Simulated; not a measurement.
Runs of the program on TiAu. The structure is hexagonal, space group P-6m2 (No. 187). The conventional cell has a = 2.986 Å, b = 2.986 Å, c = 4.554 Å, α = 90.00°, β = 90.00°, γ = 120.00°. Au (site symmetry -6m2) is surrounded by 6 Ti at 2.86 Å and 6 Au at 2.99 Å. Ti (site symmetry -6m2) has 6 Au at 2.86 Å and 6 Ti at 2.99 Å as nearest neighbours. Measurements of this composition are mostly on another form, of space group No. 51.

| task | level | cell | gap on the mesh (eV) | pressure (GPa) | relaxed volume (Å³/atom) |
| --- | --- | --- | --- | --- | --- |
| single point | PBE0 | as given | none | -3.9 | - |
| relaxation of cell and atoms | PBEsol0 | relaxed | none | 0.0 | (b) |
| relaxation of cell and atoms | PBE0 | relaxed | none | 0.0 | 17.02 |
| single point | B3LYP | as given | none | (a) | - |
| single point | PBEsol0 | as given | none | -8.2 | - |

Alike in all rows: potentials or basis built-in PAW; no spin polarisation; k mesh 5 × 5 × 3; cutoff (eV) 420; smearing fermi-dirac 0.05 eV; the mesh is coarse, so values aren't converged.

Q: Fill in the values left out.

A: (a) 2.1; (b) 16.37.

Caveats: all runs use coarse meshes; the PAW data sets come from PBE, with cores solved anew for the run's functional, which leaves a small shift of forces and pressure; the thresholds are loose for stress (some runs); the plane-wave basis is chosen anew once the cell has moved, so the energies of steps on either side of that aren't comparable (some runs).

A k mesh can miss the band edges, and the runs leave out spin-orbit coupling on Au.

A gap of «none» marks a metal or a gap under the smearing width.

Timing: 5 timed runs behind this (inputs of 2 atoms) needed 9.1 to 44 s of wall time each (median 13 s), on 2 threads of AMD EPYC 7R13 (Zen 3) or Arm Neoverse V2, plus one NVIDIA H100 GPU for 4 of the runs. For example: PBEsol0 single point, 9.1 s on one NVIDIA H100 GPU, with 2 threads; PBE0 cell relaxation, 44 s on one NVIDIA H100 GPU, with 2 threads. This isn't a like-for-like benchmark. The hosts were shared with other jobs. The program was a development build.
